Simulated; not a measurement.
# Fe2O3 (Hematite) (R-3c): further runs

The runs below take Fe2O3 (Hematite) through projected density of states, with PBE+U.

Everything below comes from runs of the program. Logs are shortened: lines on timing, memory, paths and dates and some standing lists are left out, and cuts for length are marked.

## Step 1: The crystal as given

The structure is trigonal, space group R-3c (No. 167). Conventional cell: a = 5.038 Å, b = 5.038 Å, c = 13.772 Å, α = 90.00°, β = 90.00°, γ = 120.00°. Fe (site symmetry 3) has 6 O at 1.95 to 2.12 Å as nearest neighbours. O (site symmetry 2) has 4 Fe at 1.95 to 2.12 Å as nearest neighbours.

## Step 2: Projected density of states, PBE+U, collinear spin, ferromagnetic start

input.yaml

```yaml
crystal:
  lattice:
    - [2.519, 1.4543453281, 4.5906666667]
    - [-2.519, 1.4543453281, 4.5906666667]
    - [0.0, -2.9086906562, 4.5906666667]
  atoms:
    - { symbol: Fe, position: [0.3553, 0.3553, 0.3553], spin: 3.0 }
    - { symbol: Fe, position: [0.1447, 0.1447, 0.1447], spin: 3.0 }
    - { symbol: Fe, position: [0.6447, 0.6447, 0.6447], spin: 3.0 }
    - { symbol: Fe, position: [0.8553, 0.8553, 0.8553], spin: 3.0 }
    - { symbol: O, position: [0.5559, 0.25, 0.9441] }
    - { symbol: O, position: [0.25, 0.9441, 0.5559] }
    - { symbol: O, position: [0.9441, 0.5559, 0.25] }
    - { symbol: O, position: [0.4441, 0.75, 0.0559] }
    - { symbol: O, position: [0.75, 0.0559, 0.4441] }
    - { symbol: O, position: [0.0559, 0.4441, 0.75] }
hamiltonian:
  xc: pbe
  pseudopotentials: { kind: paw }
  hubbard: { sites: [{ species: Fe, l: d, u_eff: 2.0 }] }
magnetization:
  spin_polarized: true
kpoints:
  mp_grid: { grid: [7, 7, 7] }
scf:
  occupations: { method: fermi_dirac, width: 0.05 }
  n_extra_bands: 25
output:
  forces: true
  stress: true
  eigenvalues: true
  dos: { projected: true, de: 0.05, nscf_kmesh: { grid: [11, 11, 11] } }
```

Potentials or basis: built-in PAW.

Started as:

```console
dft run input.yaml --threads 4 --pin off --max-ram 11264MiB --backend cpu --events-out ev --progress --plain --runs-dir out
```

The program printed:

```text
Warning: RAYON_NUM_THREADS=4 ignored (pool sized by the plan → 4); use --threads N
Fe: projections on atomic orbitals take those of the free atom [Ne] 3s2 3p6 3d6 4s2, of charge +0.00 (hamiltonian.pseudopotentials.projection_atoms); the dataset's partial waves leave at most 1.1e-6 of an orbital's norm unspanned inside its sphere
O: projections on atomic orbitals take those of the free atom [He] 2s2 2p4, of charge +0.00 (hamiltonian.pseudopotentials.projection_atoms); the dataset's partial waves leave at most 1.9e-8 of an orbital's norm unspanned inside its sphere
scf.n_extra_bands = 25 over 50 filled bands (N_el = 100.0): the run solves 75 bands
Engine: dft, aarch64-unknown-linux-gnu
Pseudopotentials: kind: paw
Pseudopotential: Fe, paw, valence charge 16, recommended cutoff 420 eV (normal), Fe.paw
Pseudopotential: O, paw, valence charge 6, recommended cutoff 420 eV (normal), O.paw
Functional definition: PBE
  parameter kappa = 0.804
  parameter beta = 0.06672455060314922
  exchange = pbe_x(kappa = kappa, mu = beta*pi^2/3)
  correlation = pbe_c(beta = beta)
Crystal: 10 atoms, lattice volume = 100.907 Å³
Basis set: ecut = 420 eV, 1947 PW (Γ), exchange–correlation on 80×80×80 points (8 copies of the dense FFT grid, shifted against one another)
Bands: 75, of which v1, the nominal top of the filled ones, is band 50 counted from 1 (49 counted from 0)
Symmetry: 12 space group operations
Space group: R-3c (ITA 167), of the structure as read, at distance tolerance 4.7e-5 Å
Magnetic group: BNS 167.103 (UNI 1333), of the structure as read, at distance tolerance 4.7e-5 Å
k-points: 44 of 343
Non-local potential: Fe, projectors of the file, l = 0: 3, l = 1: 2, l = 2: 3, l = 3: 1
Non-local potential: O, projectors of the file, l = 0: 2, l = 1: 2, l = 2: 1
PAW form: soft (Blöchl's): semilocal exchange-correlation on the pseudo side does not see the compensation charge
PAW one-centre angular grid: Fe, 590 points (default); XC on 64 Gauss nodes
PAW one-centre angular grid: O, 110 points (default); XC on 64 Gauss nodes
Initial density: superposition of atomic densities (chi_scale 0.1, normalization cell, long waves kept (reshape's long-wave potential 0.00 eV rms))
Starting moments: Σ|m| = 12 μB on 4 of 10 sites
Initial wavefunctions: pseudopotential atomic-orbital guess
Functional: x = pbe(κ = 0.804, μ = 0.2195149727645171), c = pbe(β = 0.06672455060314922)
SCF iter   1: F=—  HF=-21323.379359 eV  |F-HF|=—  |Δ(HF+E_count)|=         —  Δρ=2.16e-1 (↑1.15e-1 ↓2.16e-1)  dr2=9.94e1  dr2_m=3.41e0  M=7.978 μB ∫|m|=8.162 μB  β_m=0.30  ethr=3.10e-3  ⟨swp⟩=5.4  Hψ=23410  notcnv=0  defer=3
preconditioner: auto → Kerker (q_TF=auto, 2.724 Å⁻¹)  [metal: Δε(μ)=0.004 eV  Ē_g=14.053 eV  σ=0.050 eV  W_gap=0.02  n_scr=32 (ndim 8)  ℏωp=30.5 eV  f_vac=0.000  D(μ)=10.88/eV (n_scr^D=144)]
spin=Collinear: Kerker preconditioning applied to the charge; magnetization (m = ρ↑ − ρ↓) channel mixes plain (no charge-response kernel on spin).
SCF iter   2: F=—  HF=-21318.397736 eV  |F-HF|=—  |Δ(HF+E_count)|=    4.98e0  Δρ=1.68e-1 (↑9.09e-2 ↓1.68e-1)  dr2=1.98e1  dr2_m=1.09e1  M=16.898 μB ∫|m|=16.898 μB  β_m=1.00  ethr=3.10e-3  ⟨swp⟩=3.1  Hψ=14059  notcnv=0  defer=1082
SCF iter   3: F=—  HF=-21315.121429 eV  |F-HF|=—  |Δ(HF+E_count)|=    3.28e0  Δρ=6.60e-2 (↑4.74e-2 ↓6.60e-2)  dr2=8.41e0  dr2_m=7.65e-1  M=18.500 μB ∫|m|=18.500 μB  β_m=1.00  ethr=3.10e-3  ⟨swp⟩=3.0  Hψ=13413  notcnv=0  defer=1071
SCF iter   4: F=—  HF=-21317.116349 eV  |F-HF|=—  |Δ(HF+E_count)|=    1.99e0  Δρ=1.23e-1 (↑5.35e-2 ↓1.23e-1)  dr2=1.45e1  dr2_m=4.51e0  M=14.179 μB ∫|m|=14.185 μB  β_m=0.30  ethr=3.10e-3  ⟨swp⟩=3.0  Hψ=13242  notcnv=0  defer=1072
SCF iter   5: F=—  HF=-21316.860618 eV  |F-HF|=—  |Δ(HF+E_count)|=   2.56e-1  Δρ=1.19e-2 (↑7.92e-3 ↓1.19e-2)  dr2=1.67e-1  dr2_m=3.71e-2  M=17.385 μB ∫|m|=17.385 μB  β_m=1.00  ethr=3.10e-3  ⟨swp⟩=2.5  Hψ=9799  notcnv=0  defer=1075
SCF iter   6: F=—  HF=-21317.678455 eV  |F-HF|=—  |Δ(HF+E_count)|=   8.18e-1  Δρ=3.15e-2 (↑1.66e-2 ↓3.15e-2)  dr2=9.20e-1  dr2_m=3.67e-1  M=18.644 μB ∫|m|=18.644 μB  β_m=1.00  ethr=1.67e-4  ⟨swp⟩=2.5  Hψ=12660  notcnv=0  defer=1070
[... 15 lines left out ...]
SCF iter  20: F=—  HF=-21318.835086 eV  |F-HF|=—  |Δ(HF+E_count)|=   1.82e-6  Δρ=2.94e-5 (↑1.77e-5 ↓2.94e-5)  dr2=4.80e-7  dr2_m=3.50e-7  M=19.912 μB ∫|m|=19.912 μB  β_m=0.87  ethr=1.09e-8  ⟨swp⟩=1.5  Hψ=6579  notcnv=0  defer=1067
SCF iter  21: F=—  HF=-21318.835087 eV  |F-HF|=—  |Δ(HF+E_count)|=   4.90e-7  Δρ=1.51e-5 (↑4.01e-6 ↓1.51e-5)  dr2=2.86e-7  dr2_m=4.13e-8  M=19.912 μB ∫|m|=19.912 μB  β_m=0.93  ethr=4.80e-10  ⟨swp⟩=2.0  Hψ=9170  notcnv=0  defer=1067
SCF iter  22: F=-21318.835087 eV  HF=-21318.835087 eV  |F-HF|=7.28e-11  |Δ(HF+E_count)|=   2.11e-8  Δρ=2.86e-6 (↑1.35e-6 ↓2.86e-6)  dr2=2.02e-8  dr2_m=1.18e-9  M=19.912 μB ∫|m|=19.912 μB  ethr=1.00e-10  ⟨swp⟩=7.7  Hψ=30746  notcnv=0
SCF 1 converged in 22 iterations: F = -21318.835087 eV  dr2 = 2.02e-8
WARN: an SCF from antiferromagnetic starting moments (-4.16, 4.16, -4.16, 4.16, 0.00, 0.00, 0.00, 0.00, 0.00, 0.00 Bohr magnetons, atom by atom) was not made, by what the run has read of turns of its moments that order reads lower: the deck asks for what bars it, or types moments that do (magnetization.spin_polarized, in the input reference, names some of the keys), or the run goes by scf.lower_state_search: light, the default, which as a rule tries one only behind a close that has lost an order of both signs, or on which an open d or half-filled 4f shell of a PAW file has lost a moment that was set nearer to Hund's than to what is left; or, under a Hubbard U, one that names an f shell that the input leaves bare beside given moments, or a larger moment for a shell of low spin that is given one. standard, with a start from the atoms, tries one behind each close (in a relaxation, ahead of its steps or at their end). To set out from that order, type those moments (crystal.atoms[].spin; where shells were raised to Hund's moment, beside crystal.symmetry.detect: false) under scf.lower_state_search: light. The bands of the close that named these starting moments, or of the one ahead of a search that led to it (under cold or Methfessel-Paxton smearing those of the Gaussian ahead of it) read a cost of -3262.19 meV for the turn to them, carried on from a small turn (-3262.19 by the pairs of d shells alone)
NSCF: frozen V_eff on 146 k-points
SCF converged after 22 iterations
Magnetization: 19.9122 μB (59.9561 up, 40.0439 down)
Absolute magnetization: 19.9123 μB (∫|ρ↑−ρ↓|, with the PAW one-centre terms)
Spin contamination: 0.0187 ħ² per cell (⟨S²⟩ above its minimum at these occupations)
Per-site moments (μB) at R_I (Å): [(3.8438077889051527, 0.802588261669246), (3.843807788905155, 0.8025882616692461), (3.843807788905153, 0.8025882616692464), (3.8438077889051576, 0.8025882616692465), (0.43218991838828213, 0.8025882616692465), (0.4321899183882816, 0.8025882616692464), (0.432189918388282, 0.8025882616692465), (0.43218991838828225, 0.8025882616692461), (0.43218991838828186, 0.8025882616692461), (0.4321899183882809, 0.802588261669246)]
Free energy (F): -21318.835087 eV
Harris-Foulkes:  -21318.835087 eV  (|F-HF|=7.28e-11)
Internal energy: -21318.821419 eV  (E = F + TS)
E sigma→0 (E₀):  -21318.828253 eV
Entropy (-TS):   -0.013668 eV (-1.367 meV/atom)
Fermi energy:    11.556387 eV
--- Per-component energies (eV) ---
  E_band       = -1342.889524
  E_kinetic    = 2392.815258
  E_local      = -12109.758417  (includes V_loc(G=0)·N_el)
  E_nonlocal   = 1194.701915
  E_hartree    = 4877.337706
  E_xc         = -900.707565
  E_vxc        = -1154.071346  (∫ρ·V_xc dr)
  E_hubbard    = 2.824168  (on-site DFT+U / exact-exchange correction)
  E_vhub       = -17.769404  (the Hubbard potential's part of the band-sum identity)
  E_paw        = -6415.805706  (= ΣΔE_a)
  E_vpaw       = -1403.512854  (= ΣTr[D̂ρ^β])
  E_aug_tail   = 0.018861  (compensation charges beyond the density's cutoff)
  E_ewald      = -10360.247639
  E_smearing   = -0.013668  (= −TS)
  E_closure    = 0.000000  (closes the sum)
  Σ components = -21318.835087   (vs F -21318.835087, Δ=0.00e0)
--- Forces (eV/Å), atoms counted from 1 ---
  atom   1  Fe     0.00000000     0.00000000    -0.07858033
  atom   2  Fe    -0.00000000    -0.00000000     0.07858033
  atom   3  Fe    -0.00000000    -0.00000000     0.07858033
  atom   4  Fe     0.00000000     0.00000000    -0.07858033
  atom   5  O     -0.03714438    -0.06433595     0.00000000
  atom   6  O     -0.03714438     0.06433595    -0.00000000
  atom   7  O      0.07428875     0.00000000    -0.00000000
  atom   8  O      0.03714438     0.06433595    -0.00000000
  atom   9  O      0.03714438    -0.06433595     0.00000000
  atom  10  O     -0.07428875     0.00000000     0.00000000
  max |Σ_I F_I| component: 2.86e-17 eV/Å
--- Stress (GPa, compression-positive) ---
       14.310588      -0.000000       0.000000
        0.000000      14.310588      -0.000000
        0.000000      -0.000000      10.453938
  P = ⅓ Tr σ = 13.0250 GPa (130.250 kbar)
--- Band table (eV; the first three rows and the last of 88) ---
  k-point 0 ↑: bands = ["-79.9209", "-79.9184", "-79.9170", "-79.9148", "-45.9092", "-45.9092", "-45.9073", "-45.9073", "-45.8998", "-45.8936", "-45.8877", "-45.8877", "-45.8833", "-45.8833", "-45.8718", "-45.8713", "-8.3444", "-6.7974", "-6.7974", "-6.7908", "-6.7092", "-6.7092", "3.3845", "3.8647", "3.8647", "3.8968", "3.8968", "4.5232", "4.6417", "4.6417", "4.6478", "4.6478", "4.8024", "5.6192", "5.6192", "5.8582", "5.9613", "5.9613", "6.0060", "6.0060", "6.4990", "6.6812", "6.6812", "6.8339", "7.0370", "7.0370", "7.3280", "7.5824", "8.0364", "8.8383", "8.8383", "9.9395", "9.9656", "9.9656", "10.3313", "10.3313", "10.9774", "10.9774", "11.6019", "11.6019", "15.2422", "19.1629", "21.3808", "21.6321", "22.4558", "22.4558", "22.5495", "23.0869", "23.0869", "23.3015", "23.7304", "23.8109", "23.8109", "25.0289", "25.0289"]
  k-point 1 ↑: bands = ["-79.9207", "-79.9184", "-79.9172", "-79.9150", "-45.9096", "-45.9090", "-45.9078", "-45.9063", "-45.8988", "-45.8938", "-45.8877", "-45.8871", "-45.8850", "-45.8833", "-45.8719", "-45.8711", "-8.2665", "-6.8511", "-6.8016", "-6.7999", "-6.7319", "-6.7193", "3.4147", "3.8407", "3.8480", "3.9895", "4.0018", "4.2944", "4.5558", "4.5728", "4.6521", "4.7983", "4.9236", "5.4244", "5.5726", "5.7405", "5.9330", "5.9599", "6.0301", "6.0977", "6.4036", "6.6171", "6.7377", "6.8056", "6.8936", "7.4165", "7.4419", "7.9329", "8.0889", "8.8410", "8.8830", "9.6609", "9.8319", "9.8723", "10.3899", "10.3930", "10.9784", "10.9863", "11.4199", "11.4873", "15.6680", "19.4955", "21.0795", "21.1638", "21.7768", "22.0222", "22.9009", "22.9817", "23.5979", "23.6394", "23.8950", "24.0302", "24.0307", "25.2147", "25.3501"]
  k-point 2 ↑: bands = ["-79.9201", "-79.9183", "-79.9175", "-79.9156", "-45.9096", "-45.9095", "-45.9084", "-45.9030", "-45.8975", "-45.8951", "-45.8887", "-45.8877", "-45.8856", "-45.8832", "-45.8721", "-45.8711", "-8.0467", "-7.0539", "-6.8177", "-6.8084", "-6.7532", "-6.7413", "3.4889", "3.8279", "3.8685", "4.0668", "4.1537", "4.2115", "4.4686", "4.5024", "4.5588", "4.8050", "5.1390", "5.2442", "5.5081", "5.5825", "5.8179", "5.9012", "6.0381", "6.1607", "6.1625", "6.4726", "6.7918", "6.9397", "7.0856", "7.5988", "7.8398", "8.2914", "8.4598", "8.6155", "8.8540", "9.4445", "9.6934", "9.7720", "10.4598", "10.4890", "10.8561", "10.9943", "11.1204", "11.1452", "16.6898", "20.1590", "20.4017", "20.4762", "20.9380", "21.7937", "22.9138", "23.2915", "23.3939", "23.6047", "24.0592", "24.9637", "24.9920", "25.5038", "26.0873"]
  k-point 43 ↓: bands = ["-74.9764", "-74.9762", "-74.9721", "-74.9719", "-41.0880", "-41.0873", "-41.0839", "-41.0824", "-41.0779", "-41.0764", "-41.0618", "-41.0617", "-41.0527", "-41.0518", "-41.0493", "-41.0476", "-6.8819", "-6.7713", "-5.9604", "-5.9120", "-5.8453", "-5.8144", "5.7897", "5.8660", "6.2032", "6.3204", "6.6693", "6.7483", "6.7807", "6.9749", "7.2231", "7.3130", "7.4863", "7.5583", "8.6092", "8.7226", "8.9400", "9.0729", "9.2435", "9.4263", "12.0922", "12.1300", "12.1728", "12.1980", "12.3802", "12.4098", "12.5283", "12.5504", "12.6768", "12.7571", "12.8476", "12.9301", "13.4768", "13.5835", "13.7553", "13.8831", "14.2088", "14.3865", "14.6177", "14.6912", "18.9754", "19.2484", "22.4605", "22.6921", "23.0338", "23.4717", "23.6846", "24.2444", "24.3479", "24.5469", "25.7419", "26.0262", "26.1300", "26.4646", "26.5314"]
Occupation matrices written to <dir>
```

Wall time 45 s (4 threads of Arm Neoverse V2, shared host); peak memory 1.6 GiB.

What came out:

| Item | Value |
| --- | --- |
| Free energy | -21318.8351 eV |
| Pressure | 13.0 GPa |
| Largest force | 0.079 eV/Å |
| Band gap on the k mesh | none (metal or under the smearing width) |
| Net moment | 19.91 μB per cell |
| Absolute moment | 19.91 μB per cell |
| Site moments | Fe +3.84; O +0.43 μB |
| Density of states at the Fermi level | 0.40 states/eV per cell |

Forces in eV/Å, atoms in the order of the input:
```
Fe   0.000  0.000 -0.079
Fe   0.000  0.000  0.079
Fe   0.000  0.000  0.079
Fe   0.000  0.000 -0.079
O   -0.037 -0.064  0.000
O   -0.037  0.064  0.000
O    0.074  0.000  0.000
O    0.037  0.064  0.000
O    0.037 -0.064  0.000
O   -0.074  0.000  0.000
```

Stress tensor (GPa, compression positive):
```
14.31  0.00  0.00
 0.00 14.31  0.00
 0.00  0.00 10.45
```

States per cell in windows of 1 eV (zero at the Fermi level; states under -8 eV left out):
```tsv
from (eV)	up	down	Fe 3d down	Fe 3d up	O 2p up	O 2p down	Fe 4s up	Fe 4s down
-8.0	7.08	0.00	0.00	4.36	2.49	0.00	0.18	0.00
-7.0	4.72	1.09	0.14	3.44	1.19	0.81	0.04	0.13
-6.0	7.88	3.58	0.58	6.96	0.73	2.71	0.05	0.20
-5.0	3.32	4.22	1.11	1.43	1.62	2.97	0.14	0.05
-4.0	3.79	3.91	0.98	0.99	2.55	2.81	0.10	0.05
-3.0	3.43	3.85	0.56	0.61	2.67	3.18	0.02	0.03
-2.0	3.41	1.35	0.17	0.75	2.51	1.15	0.02	0.01
-1.0	4.11	0.00	0.00	0.94	3.10	0.00	0.01	0.00
0.0	0.04	6.18	5.81	0.01	0.03	0.26	0.00	0.02
1.0	0.00	7.00	5.96	0.00	0.00	0.83	0.00	0.04
2.0	0.00	5.15	3.36	0.00	0.00	1.58	0.00	0.03
3.0	0.01	1.67	0.97	0.00	0.00	0.67	0.00	0.00
4.0	0.10	0.00	0.00	0.00	0.01	0.00	0.06	0.00
5.0	0.22	0.09	0.00	0.00	0.03	0.01	0.13	0.05
6.0	0.43	0.21	0.00	0.00	0.07	0.03	0.26	0.12
7.0	0.81	0.42	0.00	0.00	0.11	0.06	0.46	0.24
```

Eigenvalues of the final occupation matrices:
```
  site  spin  trace               eigenvalues
site 1     1   4.98  0.99 0.99 1.00 1.00 1.00
site 1     2   0.87  0.10 0.10 0.12 0.28 0.28
site 2     1   4.98  0.99 0.99 1.00 1.00 1.00
site 2     2   0.87  0.10 0.10 0.12 0.28 0.28
site 3     1   4.98  0.99 0.99 1.00 1.00 1.00
site 3     2   0.87  0.10 0.10 0.12 0.28 0.28
site 4     1   4.98  0.99 0.99 1.00 1.00 1.00
site 4     2   0.87  0.10 0.10 0.12 0.28 0.28
```

Caveat: the magnetic or orbital state may not be the lowest; the pressure holds a Pulay correction of +0.7 GPa for the finite cutoff; only a ferromagnetic start was run, and an antiferromagnetic order may lie lower in energy; the density of states is complete only up to the lowest level of the last band computed.

## Step 3: Projected density of states, PBE+U, collinear spin, ferromagnetic start

input.yaml, as its differences from that of step 2:

```diff
@@ -19,3 +19,3 @@
   pseudopotentials: { kind: paw }
-  hubbard: { sites: [{ species: Fe, l: d, u_eff: 2.0 }] }
+  hubbard: { sites: [{ species: Fe, l: d, u_eff: 3.0 }] }
 magnetization:
@@ -32 +32,5 @@
   dos: { projected: true, de: 0.05, nscf_kmesh: { grid: [11, 11, 11] } }
+  write_density: true
+  write_potential: true
+  elf: true
+  volumetric_format: npy
```

Potentials or basis: built-in PAW.

Started as:

```console
dft run input.yaml --threads 4 --pin off --max-ram 11264MiB --backend cpu --events-out ev --progress --plain --runs-dir out
```

Wall time 42 s (4 threads of Arm Neoverse V2, shared host); peak memory 1.6 GiB.

The run converged. Its results:

```
Free energy            : -21317.4622 eV
Pressure               : 13.7 GPa
Largest force          : 0.135 eV/Å
Band gap on the k mesh : 0.42 eV, indirect (least direct gap 0.72 eV)
Net moment             : 20.00 μB per cell
Absolute moment        : 20.00 μB per cell
Site moments           : Fe +3.88; O +0.42 μB
```

Forces on the atoms (eV/Å):
```
Fe   0.000  0.000 -0.120
Fe   0.000  0.000  0.120
Fe   0.000  0.000  0.120
Fe   0.000  0.000 -0.120
O   -0.067 -0.117  0.000
O   -0.067  0.117  0.000
O    0.135  0.000  0.000
O    0.067  0.117  0.000
O    0.067 -0.117  0.000
O   -0.135  0.000  0.000
```

Stress tensor (GPa, compression positive):
```
15.11  0.00  0.00
 0.00 15.11  0.00
 0.00  0.00 10.79
```

Levels at points of the mesh, in eV from the valence-band top:
Spin up:
```tsv
k point	band 57	band 58	band 59	band 60	band 61	band 62	band 63	band 64
(0.00, 0.00, 0.00)	-0.63	-0.63	0.00	0.00	3.78	7.68	9.92	10.13
```
Spin down:
| k point | band 36 | band 37 | band 38 | band 39 | band 40 | band 41 | band 42 | band 43 | band 44 | band 45 |
| --- | --- | --- | --- | --- | --- | --- | --- | --- | --- | --- |
| (0.00, 0.00, 0.00) | -2.52 | -2.52 | -1.66 | -1.66 | -1.57 | 0.72 | 0.74 | 0.74 | 1.04 | 1.04 |

States per cell in windows of 1 eV (zero at the valence-band top; states under -8 eV left out):
| from (eV) | up | down | Fe 3d down | Fe 3d up | O 2p down | O 2p up | Fe 4s up | Fe 4s down |
| --- | --- | --- | --- | --- | --- | --- | --- | --- |
| -8.0 | 7.44 | 0.00 | 0.00 | 5.48 | 0.00 | 1.85 | 0.07 | 0.00 |
| -7.0 | 7.64 | 0.70 | 0.08 | 6.91 | 0.52 | 0.59 | 0.04 | 0.09 |
| -6.0 | 2.80 | 3.53 | 0.52 | 2.15 | 2.68 | 0.45 | 0.06 | 0.24 |
| -5.0 | 3.28 | 4.13 | 1.00 | 0.97 | 2.98 | 2.00 | 0.17 | 0.06 |
| -4.0 | 3.36 | 3.98 | 1.05 | 0.63 | 2.81 | 2.48 | 0.10 | 0.05 |
| -3.0 | 3.50 | 4.01 | 0.57 | 0.47 | 3.31 | 2.88 | 0.03 | 0.03 |
| -2.0 | 3.41 | 1.66 | 0.20 | 0.56 | 1.42 | 2.71 | 0.02 | 0.01 |
| -1.0 | 3.98 | 0.00 | 0.00 | 0.75 | 0.00 | 3.17 | 0.01 | 0.00 |
| 0.0 | 0.00 | 3.32 | 3.15 | 0.00 | 0.11 | 0.00 | 0.00 | 0.01 |
| 1.0 | 0.00 | 9.04 | 8.07 | 0.00 | 0.75 | 0.00 | 0.00 | 0.05 |
| 2.0 | 0.00 | 5.43 | 3.71 | 0.00 | 1.50 | 0.00 | 0.00 | 0.03 |
| 3.0 | 0.00 | 2.21 | 1.31 | 0.00 | 0.86 | 0.00 | 0.00 | 0.00 |
| 4.0 | 0.09 | 0.00 | 0.00 | 0.00 | 0.00 | 0.01 | 0.05 | 0.00 |
| 5.0 | 0.21 | 0.09 | 0.00 | 0.00 | 0.01 | 0.03 | 0.13 | 0.05 |
| 6.0 | 0.41 | 0.21 | 0.00 | 0.00 | 0.03 | 0.07 | 0.25 | 0.12 |
| 7.0 | 0.80 | 0.41 | 0.00 | 0.00 | 0.06 | 0.11 | 0.46 | 0.24 |

Eigenvalues of the final occupation matrices:
```tsv
site	spin	trace	eigenvalues
site 1	1	4.98	0.99 0.99 1.00 1.00 1.00
site 1	2	0.83	0.09 0.09 0.10 0.28 0.28
site 2	1	4.98	0.99 0.99 1.00 1.00 1.00
site 2	2	0.83	0.09 0.09 0.10 0.28 0.28
site 3	1	4.98	0.99 0.99 1.00 1.00 1.00
site 3	2	0.83	0.09 0.09 0.10 0.28 0.28
site 4	1	4.98	0.99 0.99 1.00 1.00 1.00
site 4	2	0.83	0.09 0.09 0.10 0.28 0.28
```

Caveat: the magnetic or orbital state may not be the lowest; odd divisions of the mesh miss points on the zone boundary, where band edges often lie, so the gap on the mesh can be too wide; the pressure holds a Pulay correction of +0.7 GPa for the finite cutoff; only a ferromagnetic start was run, and an antiferromagnetic order may lie lower in energy; the density of states is complete only up to the lowest level of the last band computed.
